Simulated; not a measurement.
# Elastic constants of SnSb: input and output

Computed with DFT LDA, scalar-relativistic, plane waves, PAW.

Launched with:
```bash
dft run input.yaml --threads 1 --pin off --max-ram 3072MiB --backend cpu --events-out ev --progress --plain --runs-dir out
```

Input (bare energies are in eV):
```yaml
crystal:
  lattice:
    - [0.0, 3.0217480696, 3.0217480696]
    - [3.0217480696, 0.0, 3.0217480696]
    - [3.0217480696, 3.0217480696, 0.0]
  atoms:
    - { symbol: Sn, position: [0.0, 0.0, 0.0] }
    - { symbol: Sb, position: [0.5, 0.5, 0.5] }
basis:
  ecutwfc: 420
kpoints:
  mp_grid: { grid: [12, 12, 12] }
hamiltonian:
  xc: lda
scf:
  occupations: { method: fermi_dirac, width: 0.15 }
output:
  forces: true
  stress: true
  eigenvalues: true
elastic:
  mode: relaxed_ion
  amplitude: 0.005
```

From the output:
```
--- Elastic constants: 2 strain directions × 4 members + reference (group order 48) ---
  dense FFT box of the reference and of every strained cell: 30×30×30
  strains applied: 11, 23; error gains: componentwise 1.00 (the most a stress slope's error grows in a printed constant), spectral 1.73 (1 for all six strains in a standard setting)
  C = ∂σ_k/∂η_j (tension-positive GPa; Voigt order 11 22 33 23 13 12):
       142.565     21.610     21.610     -0.000      0.000      0.000
        21.610    142.565     21.610      0.000      0.000     -0.000
        21.610     21.610    142.565      0.000     -0.000     -0.000
         0.000      0.000      0.000     14.022      0.000     -0.000
         0.000     -0.000     -0.000     -0.000     14.022      0.000
         0.000     -0.000     -0.000     -0.000     -0.000     14.022
  reference stress σ⁰ (GPa):      0.002      0.002      0.002     -0.000     -0.000     -0.000
  C* (energy form; C + prestress term) asymmetry max|C*_kj − C*_jk| = 7.105e-15 GPa — a small one proves nothing (zero by symmetry where the batch's group is 432, −43m or m−3m); a large one is finite-difference/SCF noise where every solve ...
  moduli (Voigt/Reuss/Hill, GPa): K = 61.93/61.93/61.93   G = 32.60/20.24/26.42   E = 69.40   ν = 0.313
  mechanically stable: yes (min eigenvalue of sym C = 14.02 GPa)
  strain η (Voigt 11):  stress-route row diagonal C_11 = 142.57 GPa, energy-path curvature d²(F+E_count+ΔE)/dδ²/Ω₀ = 142.56 GPa
    cells at ±δ against ±2δ: C11 142.66 and 142.96 GPa, apart by 0.21 % of the column's largest entry
         δ    σ_11 (GPa) F (eV) n_scf n_hpsi n_pw
    -1.000e-2      -1.5118      -12215.4373163       9   67820   1078   relax 0 steps, max|allowed force component| 8.82e-29 eV/Å
    -5.000e-3      -0.7322      -12215.4392430       5   54987   1090   relax 0 steps, max|allowed force component| 2.50e-29 eV/Å
     5.000e-3       0.6944      -12215.4392590       4   46107   1106   relax 0 steps, max|allowed force component| 2.54e-29 eV/Å
     1.000e-2       1.3473      -12215.4374966       7   53200   1106   relax 0 steps, max|allowed force component| 1.64e-29 eV/Å
  strain η (Voigt 23):  stress-route row diagonal C_44 = 14.02 GPa, energy-path curvature d²(F+E_count+ΔE)/dδ²/Ω₀ = 14.02 GPa
    cells at ±δ against ±2δ: C44 14.02 and 14.01 GPa, apart by 0.07 % of the column's largest entry
         δ    σ_23 (GPa) F (eV) n_scf n_hpsi n_pw
    -1.000e-2      -0.1401      -12215.4396244       8  104070   1098   relax 0 steps, max|allowed force component| 1.27e-29 eV/Å
    -5.000e-3      -0.0701      -12215.4398047       4   80891   1098   relax 0 steps, max|allowed force component| 2.86e-28 eV/Å
     5.000e-3       0.0701      -12215.4398047       4   77803   1098   relax 0 steps, max|allowed force component| 1.59e-28 eV/Å
     1.000e-2       0.1401      -12215.4396244       7   88856   1098   relax 0 steps, max|allowed force component| 7.89e-29 eV/Å
```

It took 70 s on 1 thread of Intel(R) Xeon(R) Platinum 8488C (Sapphire Rapids) (shared host), peak memory 0.61 GiB.

In a metal, frequencies and elastic constants depend on the k mesh and the smearing, soft modes and shear constants most.

The least eigenvalue is 14.0 GPa; in a metal on this mesh the verdict on stability isn't firm within about 20 GPa or a tenth of the bulk modulus.